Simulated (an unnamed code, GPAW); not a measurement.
K$_{2}$S: GLLB-SC, run from Python

These are simulated results from GPAW 26.7.0, not measurements. The cell began as a measured structure and was relaxed with r2SCAN in plane waves (unnamed code). All runs are without spin polarisation.

Space group Fm-3m (No. 225), cubic; a = 7.405 Å in the conventional setting, 33.84 Å³ an atom. Around K lie 4 S at 3.21 Å; around S lie 8 K at 3.21 Å.

GLLB-SC is a model potential. Its fundamental gap is the Kohn-Sham gap plus a derivative discontinuity, which the script evaluates at the band edges among the listed k points. Its total energy isn't variational and serves nothing here.

The script, run.py:

```python
import json
from ase import Atoms
from gpaw import GPAW, PW, FermiDirac

atoms = Atoms(['K', 'K', 'S'],
              cell=[[0.0, 3.70271867, 3.70271867], [3.70271867, 0.0, 3.70271867], [3.70271867, 3.70271867, 0.0]],
              scaled_positions=[[0.25, 0.25, 0.25], [0.75, 0.75, 0.75], [0.0, 0.0, 0.0]],
              pbc=True)
calc = GPAW(mode=PW(400), xc='GLLBSC', kpts={'size': (4, 4, 4), 'gamma': True},
            occupations=FermiDirac(0.02), maxiter=100, legacy_gpaw=True, txt='gpaw.txt')
atoms.calc = calc
res = {'energy': atoms.get_potential_energy(force_consistent=True)}
res['electrons'] = calc.get_number_of_electrons()
res['k'] = calc.get_ibz_k_points().tolist()
res['levels'] = [calc.get_eigenvalues(kpt=i).tolist() for i in range(len(res['k']))]
points = [[0.0, 0.0, 0.0], [0.5, 0.0, 0.5], [0.625, 0.25, 0.625], [0.375, 0.375, 0.75], [0.5, 0.5, 0.5], [0.5, 0.25, 0.75], [0.0, 0.5, 0.5]]
bands = calc.fixed_density(kpts=points, symmetry='off', nbands=round(res['electrons']) // 2 + 6, convergence={'bands': -2}, txt='bands.txt')
res['points'] = [bands.get_eigenvalues(kpt=i).tolist() for i in range(len(points))]
homo, lumo = bands.get_homo_lumo()
potential = calc.hamiltonian.xc.response.calculate_discontinuity_potential(homo, lumo)
res['discontinuity'] = bands.hamiltonian.xc.response.calculate_discontinuity(potential)
json.dump(res, open('results.json', 'w'))
print('free energy (eV):', round(res['energy'], 5))
```

Command: `python run.py`.

The log gpaw.txt, trimmed of paths, versions and times, then the last line on the terminal. An iter line gives the energy in eV and the logarithms of the changes of orbitals (plane waves alone) and density (c: converged):

```
___ ___ ___ _ _ _
 |   |   |_  | | | |

 | | | | | . | | | |

 |__ |  _|___|_____|  26.7.0
 |___|_|

Input parameters:
  kpts: {gamma: True,
         size: (4, 4, 4)}
  maxiter: 100
  mode: {ecut: 400.0,
         name: pw}
  occupations: {fixmagmom: False,
                name: fermi-dirac,
                width: 0.02}
  xc: GLLBSC

System changes: positions, numbers, cell, pbc, initial_charges, initial_magmoms

Initialize ...

species:
  K:
    name:    Potassium
    Z:       19.0
    valence: 9
    core:    10
    charge:  0.0  # [|e|]
    compensation charges:
      type: gauss
      rc: 0.35  # [Å]
      lmax: 2
    cutoffs:
      filter: 1.91  # [Å]
      core: 1.27  # [Å]
    projectors
    | kind |    occ | energy [eV] | rcut [Å] |

    |------|--------|-------------|----------|

    |   3s |  2.000 |     -35.517 |    1.122 |

    |   4s |  1.000 |      -3.176 |    1.122 |

    |   3p |  6.000 |     -18.819 |    1.106 |

    |    p |        |       8.392 |    1.106 |

    |    d |        |       0.000 |    0.937 |

    Using partial waves for K as LCAO basis

  S:
    name:    Sulfur
    Z:       16.0
    valence: 6
    core:    10
    charge:  0.0  # [|e|]
    compensation charges:
      type: gauss
      rc: 0.24  # [Å]
      lmax: 2
    cutoffs:
      filter: 1.77  # [Å]
      core: 1.66  # [Å]
    projectors
    | kind |    occ | energy [eV] | rcut [Å] |

    |------|--------|-------------|----------|

    |   3s |  2.000 |     -20.260 |    0.974 |

    |   3p |  4.000 |     -10.120 |    0.979 |

    |    s |        |       6.952 |    0.974 |

    |    p |        |      17.091 |    0.979 |

    |    d |        |       0.000 |    0.900 |

    Using partial waves for S as LCAO basis

Reference energy: -43559.432158  # eV

Spin-paired calculation

Convergence criteria:
 Maximum [total energy] change in last 3 cyles: 0.0005 eV / valence electron
 Maximum integral of absolute [dens]ity change: 0.0001 electrons / valence electron
 Maximum integral of absolute [eigenst]ate change: 4e-08 eV^2 / valence electron
 Maximum number of scf [iter]ations: 100
 (Square brackets indicate name in SCF output, whereas a 'c' in
 the SCF output indicates the quantity has converged.)

Symmetries present (total): 48

  ( 1  0  0)  ( 1  0  0)  ( 1  0  0)  ( 1  0  0)  ( 1  0 -1)  ( 1  0 -1)
  ( 1  0 -1)  ( 1 -1  0)  ( 0  1  0)  ( 0  0  1)  ( 1  0  0)  ( 1 -1  0)
  ( 1 -1  0)  ( 1  0 -1)  ( 0  0  1)  ( 0  1  0)  ( 1 -1  0)  ( 1  0  0)

  ( 1  0 -1)  ( 1  0 -1)  ( 1 -1  0)  ( 1 -1  0)  ( 1 -1  0)  ( 1 -1  0)
  ( 0  1 -1)  ( 0  0 -1)  ( 1  0  0)  ( 1  0 -1)  ( 0 -1  1)  ( 0 -1  0)
  ( 0  0 -1)  ( 0  1 -1)  ( 1  0 -1)  ( 1  0  0)  ( 0 -1  0)  ( 0 -1  1)

  ( 0  1  0)  ( 0  1  0)  ( 0  1  0)  ( 0  1  0)  ( 0  1 -1)  ( 0  1 -1)
  ( 1  0  0)  ( 0  1 -1)  ( 0  0  1)  (-1  1  0)  ( 1  0 -1)  ( 0  1  0)
  ( 0  0  1)  (-1  1  0)  ( 1  0  0)  ( 0  1 -1)  ( 0  0 -1)  (-1  1  0)

  ( 0  1 -1)  ( 0  1 -1)  ( 0  0  1)  ( 0  0  1)  ( 0  0  1)  ( 0  0  1)
  ( 0  0 -1)  (-1  1  0)  ( 1  0  0)  ( 0  1  0)  ( 0 -1  1)  (-1  0  1)
  ( 1  0 -1)  ( 0  1  0)  ( 0  1  0)  ( 1  0  0)  (-1  0  1)  ( 0 -1  1)

  ( 0  0 -1)  ( 0  0 -1)  ( 0  0 -1)  ( 0  0 -1)  ( 0 -1  1)  ( 0 -1  1)
[... 3 lines left out ...]
  ( 0 -1  1)  ( 0 -1  1)  ( 0 -1  0)  ( 0 -1  0)  ( 0 -1  0)  ( 0 -1  0)
  ( 0 -1  0)  (-1  0  1)  ( 1 -1  0)  ( 0  0 -1)  ( 0 -1  1)  (-1  0  0)
  ( 1 -1  0)  ( 0  0  1)  ( 0 -1  1)  (-1  0  0)  ( 1 -1  0)  ( 0  0 -1)

  (-1  1  0)  (-1  1  0)  (-1  1  0)  (-1  1  0)  (-1  0  1)  (-1  0  1)
  ( 0  1  0)  ( 0  1 -1)  (-1  0  1)  (-1  0  0)  ( 0  0  1)  ( 0 -1  1)
  ( 0  1 -1)  ( 0  1  0)  (-1  0  0)  (-1  0  1)  ( 0 -1  1)  ( 0  0  1)

  (-1  0  1)  (-1  0  1)  (-1  0  0)  (-1  0  0)  (-1  0  0)  (-1  0  0)
  (-1  1  0)  (-1  0  0)  ( 0  0 -1)  ( 0 -1  0)  (-1  1  0)  (-1  0  1)
  (-1  0  0)  (-1  1  0)  ( 0 -1  0)  ( 0  0 -1)  (-1  0  1)  (-1  1  0)

64 k-points: 4 x 4 x 4 Monkhorst-Pack grid + [1/8,1/8,1/8]
8 k-points in the irreducible part of the Brillouin zone
       k-points in crystal coordinates                weights
   0:     0.00000000    0.00000000    0.00000000          1/64
   1:     0.25000000    0.25000000    0.00000000          6/64
   2:     0.25000000    0.25000000    0.25000000          8/64
   3:     0.50000000    0.25000000   -0.25000000          6/64
   4:     0.50000000    0.25000000    0.25000000         12/64
   5:     0.50000000    0.50000000    0.00000000          3/64
   6:     0.50000000    0.50000000    0.25000000         24/64
   7:     0.50000000    0.50000000    0.50000000          4/64

Wave functions: Plane wave expansion
  Cutoff energy: 400.000 eV
  Number of coefficients (min, max): 1804, 1859
  Pulay-stress correction: 0.000000 eV/Ang^3 (de/decut=0.000000)
  Using FFTW library
  ScaLapack parameters: grid=1x1, blocksize=None
  Wavefunction extrapolation:
    Improved wavefunction reuse through dual PAW basis

Occupation numbers: Fermi-Dirac:
  width: 0.0200  # eV

Eigensolver
   Davidson(niter=2)

Densities:
  Coarse grid: 25*25*25 grid
  Fine grid: 50*50*50 grid
  Total Charge: 0.000000

Density mixing:
  Method: separate
  Backend: msr1
  Linear mixing parameter: 0.05
  old densities: 10
  Width of damping distribution: 1.1
  Damping of long wavelength oscillations: 20

Hamiltonian:
  XC and Coulomb potentials evaluated on a 50*50*50 grid
  Using the GLLBSC Exchange-Correlation functional
  External potential:
    NoExternalPotential

XC parameters: GLLBSC functional being used consists of
  -----------------------------------------------------------------------
  | Weight | Module     | Description                                   |

  -----------------------------------------------------------------------
  |  1.000 | SCREENING  | GGA_X_PBE_SOL with 2 nearest neighbor stencil |

  |  1.000 | RESPONSE   | eps=0.0500 eV                                 |

  |  1.000 | XC         | GGA_C_PBE_SOL with 2 nearest neighbor stencil |

  -----------------------------------------------------------------------

Total number of cores used: 1

Number of atoms: 3
Number of atomic orbitals: 14
Number of bands in calculation: 14
Number of valence electrons: 24
Bands to converge: occupied

... initialized

Initializing position-dependent things.

Density initialized from atomic densities
Creating initial wave functions:
  14 bands from LCAO basis set
Positions:
   0 K      1.851359    1.851359    1.851359    ( 0.0000,  0.0000,  0.0000)
   1 K      5.554078    5.554078    5.554078    ( 0.0000,  0.0000,  0.0000)
   2 S      0.000000    0.000000    0.000000    ( 0.0000,  0.0000,  0.0000)

Unit cell:
           periodic     x           y           z      points  spacing
  1. axis:    yes    0.000000    3.702719    3.702719    25     0.1710
  2. axis:    yes    3.702719    0.000000    3.702719    25     0.1710
  3. axis:    yes    3.702719    3.702719    0.000000    25     0.1710

  Lengths:   5.236435   5.236435   5.236435
  Angles:   60.000000  60.000000  60.000000

Effective grid spacing dv^(1/3) = 0.1866

iter:   1   -15.837871
iter:   2   -14.081093   -1.20  -1.05
iter:   3   -10.864874   -0.79  -1.08
iter:   4   -10.848615   -1.73  -1.21
iter:   5   -10.844852   -1.32  -1.23
iter:   6   -10.169696   -1.99  -1.50
iter:   7   -10.110795   -2.60  -2.17
iter:   8   -10.127679   -3.07  -2.09
iter:   9   -10.126664   -4.38  -2.97
iter:  10   -10.131252c  -5.43  -3.12
iter:  11   -10.130759c  -6.48  -3.30
iter:  12   -10.131995c  -5.75  -3.49
iter:  13   -10.131841c  -7.28  -4.07c
iter:  14   -10.131288c  -7.00  -4.44c
iter:  15   -10.131541c  -8.03c -4.29c

Converged after 15 iterations.

Energy contributions relative to reference atoms: (reference = -43559.432158)

Kinetic:         +3.850805
Potential:       +0.799897
External:        +0.000000
XC:             -13.313200
Entropy (-ST):   -0.000000
Local:           -1.469043
SIC:             +0.000000
--------------------------
Free energy:    -10.131541
Extrapolated:   -10.131541

GLLBSC response reference energy: -0.66690 eV (from HOMO)

Showing only first 2 kpts
 Kpt  Band  Eigenvalues  Occupancy
  0    10     -0.82980    2.00000
  0    11     -0.82980    2.00000
  0    12      3.14828    0.00000
  0    13      8.32603    0.00000

  1    10     -0.74650    2.00000
  1    11     -0.74650    2.00000
  1    12      4.24517    0.00000
  1    13      7.13754    0.00000

Fermi level: 0.19949

Gap: 3.816 eV
Transition (v -> c):
  (s=0, k=5, n=11, [0.50, 0.50, 0.00]) -> (s=0, k=0, n=12, [0.00, 0.00, 0.00])
Direct/indirect transitions are different
Direct gap: 3.978 eV
Transition at: (s=0, k=0, n=11, [0.00, 0.00, 0.00])

free energy (eV): -10.13154
```

The gap in the log is over the mesh alone; results.json adds the listed points. GLLB-SC gives a gap of 6.03 eV (3.816 eV Kohn-Sham over the listed points plus 2.211 eV discontinuity). On the same cell, plane-wave PBE (unnamed code, 6×6×6 k points and the special points) gives a gap of 2.38 eV and r2SCAN a gap of 2.75 eV; on shared hosts these took about 1.8 and 4.7 core-seconds on the 3-atom cell. Semilocal gaps usually lie below measured ones.
